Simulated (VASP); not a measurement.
# IrRu under changes of volume

One of the cells (13.693 Å³/atom); the others are scaled copies at fixed shape and fractional positions:

```
CELL_PARAMETERS angstrom
2.70771 0.00000 0.00000
-1.35386 2.34495 0.00000
0.00000 0.00000 4.31320
ATOMIC_POSITIONS crystal
Ir 0.00000 0.00000 0.50000
Ru 0.66667 0.33333 0.00000
```

The cell comes from a database or a generator and needn't be the stable form of this composition.

```yaml
Program: VASP 6.6.1
Functional: PBEsol
Potentials_or_basis: VASP PAW PBE potentials, release 64 (Ir, Ru_pv)
Cutoff: 520 eV
k_mesh: 10 × 10 × 6
Occupations: fermi-dirac, width 0.05 eV
Spin: no spin polarisation
```

| volume (Å³/atom) | energy over the lowest point (meV/atom) | pressure (GPa) |
| --- | --- | --- |
| 13.145 | 27.98 | 17.0 |
| 13.419 | 6.82 | 8.0 |
| 13.693 | 0.00 | 0.1 |
| 13.967 | 5.93 | -6.9 |
| 14.241 | ? | ? |

Task: What does the run at 14.241 Å³/atom give?

Result: Energy over the lowest point 23.15 meV/atom; pressure -13.1 GPa.

Worked out: A Birch-Murnaghan fit of order 2 (a polynomial in V^(-2/3)) to the other rows has its minimum at 13.70 Å³/atom with B0 = V·E''(V) = 375 GPa at fixed shape and positions, which overstates the stiffness. It gives 23.56 meV/atom at 14.241 Å³/atom, against the run's 23.15, and -dE/dV = -13.5 GPa, against -13.1.

Energies are extrapolated to zero smearing.

Caveats: the PAW data sets were made with another functional, which shifts forces and pressure a little.

Time and hardware: 5 timed runs behind this (PBEsol equation of state; inputs of 2 atoms) took 13 to 16 s of wall time each (median 14 s), on one MPI rank of Intel Xeon Platinum 8488C (Sapphire Rapids). Launch command: `mpirun -np 1 vasp_std > vasp.out`. The hosts were shared with other jobs, which can slow a run.
